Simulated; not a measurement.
# Ta2Se (P4/nmm): single point with PBEsol

Aim: the single point of Ta2Se with PBEsol.

Program: an electronic-structure code. These are calculated values, not measurements. Logs are shortened: lines on timing, memory, paths and dates and some standing lists are left out, and cuts for length are marked.

## Step 1: The crystal as given

Symmetry: P4/nmm, No. 129, tetragonal system. Conventional cell: a = 3.375 Å, b = 3.375 Å, c = 9.832 Å, α = 90.00°, β = 90.00°, γ = 90.00°. Around Ta (site symmetry 4mm) lie 9 Ta at 2.83 to 3.17 Å and 1 Se at 2.84 Å. Around Ta (site symmetry 4mm) lie 4 Se at 2.67 Å and 4 Ta at 2.90 Å. Around Se (site symmetry 4mm) lie 5 Ta at 2.67 to 2.84 Å.

## Step 2: Single point, PBEsol

File input.yaml:

```yaml
crystal:
  lattice:
    - [3.375, 0.0, 0.0]
    - [0.0, 3.375, 0.0]
    - [0.0, 0.0, 9.832]
  atoms:
    - { symbol: Ta, position: [0.0, 0.5, 0.9224] }
    - { symbol: Ta, position: [0.5, 0.0, 0.0776] }
    - { symbol: Ta, position: [0.0, 0.5, 0.2447] }
    - { symbol: Ta, position: [0.5, 0.0, 0.7553] }
    - { symbol: Se, position: [0.0, 0.5, 0.6335] }
    - { symbol: Se, position: [0.5, 0.0, 0.3665] }
kpoints:
  mp_grid: { grid: [5, 5, 2] }
scf:
  occupations: { method: fermi_dirac, width: 0.03 }
hamiltonian:
  xc: pbesol
  pseudopotentials: { kind: all_electron, lapw: { basis_error: 0.002 } }
output:
  forces: true
  stress: true
  eigenvalues: true
```

Potentials or basis: all-electron LAPW, scalar-relativistic.

On the command line:

```bash
> dft run input.yaml --threads 4 --pin off --max-ram 12288MiB --backend cpu --events-out ev --progress --plain --runs-dir out
```

The program printed:

```text
Warning: RAYON_NUM_THREADS=4 ignored (pool sized by the plan → 4); use --threads N
LAPW: plane waves up to 8.120 Å⁻¹, error target 2.0e-3 eV per atom; small_component_spin mean_spin; Se in spheres of 1.262 Å, 24 of its electrons in bands, Dirac shells []; Ta in spheres of 1.409 Å, 37 of its electrons in bands, Dirac shells [] (how accurate: hamiltonian.pseudopotentials.lapw.basis_error, Limitations)
Engine: dft, aarch64-unknown-linux-gnu
Pseudopotentials: kind: all_electron
Pseudopotential: Ta, LAPW, valence charge 37, lapw/all_electron/scalar/gaussian/Ta, Koelling and Harmon's equation, gaussian nucleus
Pseudopotential: Se, LAPW, valence charge 24, lapw/all_electron/scalar/gaussian/Se, Koelling and Harmon's equation, gaussian nucleus
Functional definition: PBEsol
  exchange = pbesol_x
  correlation = pbesol_c
Crystal: 6 atoms, lattice volume = 111.993 Å³
Basis set: ecut = 251.1969817876021 eV, 1029 PW (Γ), exchange–correlation at level 2
Bands: 118, of which v1, the nominal top of the filled ones, is band 98 counted from 1 (97 counted from 0)
Symmetry: 16 space group operations
Space group: P4/nmm (ITA 129), of the structure as read, at distance tolerance 4.8e-5 Å
k-points: 12 of 50
Non-local potential: Ta, projectors of the file, none
Non-local potential: Se, projectors of the file, none
Initial density: superposition of atomic densities (chi_scale 0.1, normalization cell, long waves of neutral atoms (reshape's long-wave potential 6.04 eV rms, cloud 2.90 Å wide))
Initial wavefunctions: plane waves of lowest kinetic energy (no species holds an atomic orbital)
Functional: x = pbesol(κ = 0.804, μ = 0.12345679012345678), c = pbesol(β = 0.046)
iter 1 solved again at ethr=1.51e-2 eV; its pass at ethr=1.00e-1 eV (dr2=2.97e1 eV) is discarded
SCF iter   1: F=—  HF=-1829941.228634 eV  |F-HF|=—  |Δ(HF+E_count)|=         —  Δρ=4.48e-2  dr2=2.97e1  ethr=1.51e-2  ⟨swp⟩=2.0  Hψ=8599  notcnv=0
preconditioner: auto → Resta (q_TF=auto, 2.995 Å⁻¹)  ε∞=3.6  [insulator: Δε(μ)=0.239 eV  Ē_g=22.822 eV  σ=0.030 eV  W_gap=0.96  n_scr=56 (ndim 8)  ℏωp=37.1 eV  f_vac=0.067  D(μ)=0.22/eV (n_scr^D=0)  ε∞_Penn≈3.6]
SCF iter   2: F=—  HF=-1829941.042373 eV  |F-HF|=—  |Δ(HF+E_count)|=   1.86e-1  Δρ=6.14e-2  dr2=4.13e1  ethr=1.51e-2  ⟨swp⟩=3.0  Hψ=4131  notcnv=0
preconditioner: auto → LDOS  [insulator: Δε(μ)=0.190 eV  Ē_g=22.865 eV  σ=0.030 eV  W_gap=0.62  n_scr=56 (ndim 8)  ℏωp=37.1 eV  f_vac=0.072  D(μ)=1.89/eV (n_scr^D=4)  ε∞_Penn≈3.6  β→1.0]
iter 3 solved again at ethr=1.27e-3 eV; its pass at ethr=1.51e-2 eV (dr2=2.48e0 eV) is discarded
SCF iter   3: F=—  HF=-1829938.335519 eV  |F-HF|=—  |Δ(HF+E_count)|=    2.71e0  Δρ=1.87e-2  dr2=2.48e0  ethr=1.27e-3  ⟨swp⟩=2.0  Hψ=6925  notcnv=0
SCF iter   4: F=—  HF=-1829938.131495 eV  |F-HF|=—  |Δ(HF+E_count)|=   2.04e-1  Δρ=7.05e-3  dr2=5.70e-1  ethr=1.27e-3  ⟨swp⟩=2.0  Hψ=4116  notcnv=0
SCF iter   5: F=—  HF=-1829938.069086 eV  |F-HF|=—  |Δ(HF+E_count)|=         —  Δρ=2.61e-3  dr2=7.90e-2  ethr=2.91e-4  ⟨swp⟩=2.0  Hψ=4315  notcnv=0
the basis was enlarged: its passes take 1.9 MiB over the memory plan, 4 of 4 planned eigensolver slots
SCF iter   6: F=—  HF=-1829938.058705 eV  |F-HF|=—  |Δ(HF+E_count)|=   1.04e-2  Δρ=1.42e-3  dr2=5.22e-3  ethr=4.03e-5  ⟨swp⟩=2.0  Hψ=4254  notcnv=0
SCF iter   7: F=—  HF=-1829938.058268 eV  |F-HF|=—  |Δ(HF+E_count)|=   4.37e-4  Δρ=4.57e-4  dr2=1.27e-3  ethr=2.66e-6  ⟨swp⟩=2.0  Hψ=4210  notcnv=0
SCF iter   8: F=—  HF=-1829938.058154 eV  |F-HF|=—  |Δ(HF+E_count)|=   1.13e-4  Δρ=1.42e-4  dr2=4.30e-5  ethr=6.47e-7  ⟨swp⟩=2.0  Hψ=4210  notcnv=0
SCF iter   9: F=—  HF=-1829938.058152 eV  |F-HF|=—  |Δ(HF+E_count)|=   1.99e-6  Δρ=4.05e-5  dr2=2.05e-6  ethr=2.20e-8  ⟨swp⟩=2.9  Hψ=4230  notcnv=0
SCF iter  10: F=—  HF=-1829938.058152 eV  |F-HF|=—  |Δ(HF+E_count)|=   5.12e-8  Δρ=1.06e-5  dr2=1.84e-7  ethr=1.05e-9  ⟨swp⟩=2.8  Hψ=4227  notcnv=0
SCF iter  11: F=-1829938.058152 eV  HF=-1829938.058152 eV  |F-HF|=6.98e-9  |Δ(HF+E_count)|=   1.06e-7  Δρ=3.49e-6  dr2=1.81e-8  ethr=9.37e-11  ⟨swp⟩=2.0  Hψ=4210  notcnv=0
SCF 1 converged in 11 iterations: F = -1829938.058152 eV  dr2 = 1.81e-8
SCF converged after 11 iterations
Free energy (F): -1829938.058152 eV
Harris-Foulkes:  -1829938.058152 eV  (|F-HF|=6.98e-9)
Internal energy: -1829938.044323 eV  (E = F + TS)
E sigma→0 (E₀):  -1829938.051237 eV
Entropy (-TS):   -0.013829 eV (-2.305 meV/atom)
Fermi energy:    21.123075 eV
--- Per-component energies (eV) ---
  E_band       = -10772.513614
  E_kinetic    = 2030288.139039
  E_xc         = -38688.947143
  E_electrostatic = -3821537.236219  (all electrons and nuclei)
  E_smearing   = -0.013829  (= −TS)
  E_closure    = 0.000000  (closes the sum)
  E_atoms      = -1829885.571825  (free atoms, spherical and without spin; not in F)
  Σ components = -1829938.058152   (vs F -1829938.058152, Δ=0.00e0)
  Basis errors (estimates in eV, not in F): energy 6.2e-4 per atom: plane waves 5.5e-4 (3.0e-4 summed), levels above the bands 1.5e-133, relativity 9.3e-8, radial functions 6.8e-5, core shells 2.0e-6; eigenvalues (radial functions only) 1.5e-6; not estimated: angular momenta, meshes, grids; target (lapw.basis_error) 2.0e-3; muffin-tin radii Se 1.262 Å, Ta 1.409 Å
--- Forces (eV/Å), atoms counted from 1 ---
  atom   1  Ta     0.00000000     0.00000000     0.15569361
  atom   2  Ta     0.00000000     0.00000000    -0.15569361
  atom   3  Ta     0.00000000     0.00000000    -0.09895818
  atom   4  Ta     0.00000000     0.00000000     0.09895818
  atom   5  Se     0.00000000     0.00000000     0.21889618
  atom   6  Se     0.00000000     0.00000000    -0.21889618
  max |Σ_I F_I| component: 0.00e0 eV/Å
--- Stress (GPa, compression-positive) ---
       -2.957919       0.000000       0.000000
        0.000000      -2.957919       0.000000
        0.000000       0.000000      -2.831495
  P = ⅓ Tr σ = -2.9158 GPa (-29.158 kbar)
--- Band table (eV; the first three rows and the last of 12) ---
  k-point 0: bands = ["-196.1066", "-196.1066", "-196.1055", "-196.1055", "-196.0950", "-196.0950", "-196.0847", "-196.0847", "-196.0847", "-196.0847", "-195.2363", "-195.2363", "-195.2164", "-195.2164", "-195.2000", "-195.2000", "-195.2000", "-195.2000", "-195.1894", "-195.1894", "-187.7911", "-187.7911", "-127.4756", "-127.4756", "-127.4465", "-127.4465", "-127.4465", "-127.4465", "-47.3150", "-47.3141", "-46.4886", "-46.3765", "-27.9070", "-27.9068", "-27.9001", "-27.9001", "-27.8992", "-27.8992", "-27.8839", "-27.8836", "-27.8792", "-27.8789", "-13.8784", "-13.8784", "-13.8577", "-13.8577", "-13.8313", "-13.7855", "-13.2424", "-13.0703", "-13.0703", "-12.8363", "-12.6067", "-12.6067", "0.8154", "0.8154", "0.8155", "0.8155", "0.8436", "0.8437", "0.8443", "0.8451", "0.8459", "0.8460", "0.8558", "0.8558", "0.8560", "0.8560", "1.6818", "1.7039", "1.7039", "1.7089", "1.7110", "1.7148", "1.7148", "1.7179", "1.7364", "1.7364", "1.7439", "1.7488", "1.7488", "1.7766", "5.3262", "5.9791", "13.1187", "15.2892", "15.5502", "16.8430", "17.0142", "17.7983", "17.8911", "17.8911", "18.4458", "18.4458", "19.7798", "20.8781", "21.1783", "21.1783", "21.4074", "21.4074", "21.7059", "22.2610", "22.6577", "23.0806", "23.4348", "23.4917", "23.4917", "23.5071", "24.5124", "24.7122", "26.0970", "26.2605", "26.4363", "26.4363", "27.7060", "29.4826", "29.7816", "29.7816"]
  k-point 1: bands = ["-196.1066", "-196.1066", "-196.1055", "-196.1055", "-196.0950", "-196.0950", "-196.0847", "-196.0847", "-196.0847", "-196.0847", "-195.2363", "-195.2363", "-195.2164", "-195.2164", "-195.2000", "-195.2000", "-195.2000", "-195.2000", "-195.1894", "-195.1894", "-187.7911", "-187.7911", "-127.4756", "-127.4756", "-127.4465", "-127.4465", "-127.4465", "-127.4465", "-47.3150", "-47.3141", "-46.4886", "-46.3765", "-27.9070", "-27.9068", "-27.9001", "-27.9001", "-27.8992", "-27.8992", "-27.8839", "-27.8836", "-27.8792", "-27.8789", "-13.8784", "-13.8784", "-13.8578", "-13.8578", "-13.8320", "-13.7848", "-13.2423", "-13.0703", "-13.0703", "-12.8364", "-12.6067", "-12.6067", "0.8154", "0.8154", "0.8155", "0.8155", "0.8436", "0.8437", "0.8444", "0.8450", "0.8459", "0.8460", "0.8558", "0.8558", "0.8560", "0.8560", "1.6819", "1.7039", "1.7039", "1.7089", "1.7110", "1.7148", "1.7148", "1.7179", "1.7364", "1.7364", "1.7439", "1.7488", "1.7488", "1.7766", "5.3490", "5.9487", "13.7554", "13.8215", "16.6703", "16.8523", "16.9798", "17.7713", "17.9018", "17.9018", "18.4312", "18.4312", "19.8257", "20.8800", "21.1768", "21.1768", "21.3912", "21.3912", "21.7010", "21.9028", "21.9499", "23.0004", "23.4410", "23.6015", "23.6015", "23.9956", "24.3583", "25.0640", "26.1872", "26.1872", "26.2552", "26.6665", "28.0099", "28.8823", "29.8356", "30.8630"]
  k-point 2: bands = ["-196.1066", "-196.1066", "-196.1055", "-196.1055", "-196.0950", "-196.0950", "-196.0847", "-196.0847", "-196.0847", "-196.0847", "-195.2363", "-195.2363", "-195.2164", "-195.2164", "-195.2000", "-195.2000", "-195.2000", "-195.2000", "-195.1894", "-195.1894", "-187.7911", "-187.7911", "-127.4756", "-127.4756", "-127.4465", "-127.4465", "-127.4465", "-127.4465", "-47.3121", "-47.3115", "-46.4768", "-46.3860", "-27.9067", "-27.9065", "-27.9002", "-27.8999", "-27.8995", "-27.8992", "-27.8842", "-27.8840", "-27.8783", "-27.8781", "-13.9577", "-13.9429", "-13.8575", "-13.8554", "-13.8425", "-13.7855", "-13.2214", "-13.1445", "-13.0377", "-12.7652", "-12.6586", "-12.6486", "0.8123", "0.8124", "0.8183", "0.8183", "0.8431", "0.8431", "0.8455", "0.8459", "0.8484", "0.8486", "0.8534", "0.8536", "0.8559", "0.8560", "1.6839", "1.7042", "1.7063", "1.7070", "1.7094", "1.7148", "1.7192", "1.7196", "1.7284", "1.7419", "1.7460", "1.7467", "1.7470", "1.7728", "5.6783", "6.2677", "13.7205", "14.9498", "15.5118", "16.4126", "16.6156", "17.2441", "17.6346", "18.0497", "18.2270", "18.9412", "19.8438", "20.0501", "20.5681", "20.8186", "21.1840", "21.5668", "21.8238", "21.9144", "22.4366", "23.2337", "23.4541", "23.4814", "24.0368", "25.0266", "25.1652", "25.2127", "25.6655", "26.1333", "26.7594", "26.8967", "28.3470", "29.7955", "29.8817", "30.9092"]
  k-point 11: bands = ["-196.1066", "-196.1066", "-196.1055", "-196.1055", "-196.0950", "-196.0950", "-196.0847", "-196.0847", "-196.0847", "-196.0847", "-195.2363", "-195.2363", "-195.2164", "-195.2164", "-195.2001", "-195.2000", "-195.2000", "-195.2000", "-195.1894", "-195.1894", "-187.7911", "-187.7911", "-127.4756", "-127.4756", "-127.4465", "-127.4465", "-127.4465", "-127.4465", "-47.3020", "-47.3020", "-46.4300", "-46.4192", "-27.9053", "-27.9053", "-27.9010", "-27.9008", "-27.8998", "-27.8998", "-27.8852", "-27.8852", "-27.8747", "-27.8747", "-14.0645", "-14.0496", "-14.0310", "-14.0204", "-13.7622", "-13.7539", "-13.2882", "-13.2472", "-13.0319", "-12.9720", "-12.6550", "-12.6343", "0.8156", "0.8157", "0.8163", "0.8163", "0.8364", "0.8364", "0.8509", "0.8511", "0.8511", "0.8513", "0.8525", "0.8526", "0.8547", "0.8547", "1.6926", "1.6927", "1.6980", "1.7020", "1.7080", "1.7090", "1.7339", "1.7353", "1.7370", "1.7427", "1.7441", "1.7490", "1.7501", "1.7568", "6.9446", "7.0354", "14.3769", "14.7631", "15.2259", "15.5113", "15.8522", "16.3133", "18.0257", "18.0682", "18.4606", "18.9193", "19.1699", "19.2073", "19.8407", "20.1695", "21.4954", "21.9137", "23.3670", "23.6607", "24.0056", "24.0359", "24.1299", "24.4074", "25.0702", "25.1329", "25.1434", "25.2741", "25.4367", "26.2834", "27.4747", "28.4120", "28.4409", "28.7276", "29.5574", "30.2688"]
```

It took 17 s on 4 threads of Arm Neoverse V1, shared host; peak memory 0.75 GiB.

What came out:

```
Free energy            : -1829938.0582 eV
Pressure               : -2.9 GPa
Largest force          : 0.219 eV/Å
Band gap on the k mesh : none (metal or under the smearing width)
```

Forces in eV/Å, atoms in the order of the input:
```
Ta   0.000  0.000  0.156
Ta   0.000  0.000 -0.156
Ta   0.000  0.000 -0.099
Ta   0.000  0.000  0.099
Se   0.000  0.000  0.219
Se   0.000  0.000 -0.219
```

Levels at points of the mesh, in eV from the Fermi level:
```tsv
k point	band 95	band 96	band 97	band 98	band 99	band 100	band 101	band 102
(0.00, 0.00, 0.00)	-1.34	-0.24	0.06	0.06	0.28	0.28	0.58	1.14
(0.00, 0.00, -0.50)	-1.30	-0.24	0.05	0.05	0.27	0.27	0.58	0.78
```

Caveat: the k mesh is coarse (spacing up to 0.37 Å⁻¹), so the values aren't converged; the k mesh is thin for a metal, which can move the energy by tens of meV per atom. Spin-orbit coupling is left out, which matters for the levels of Ta.
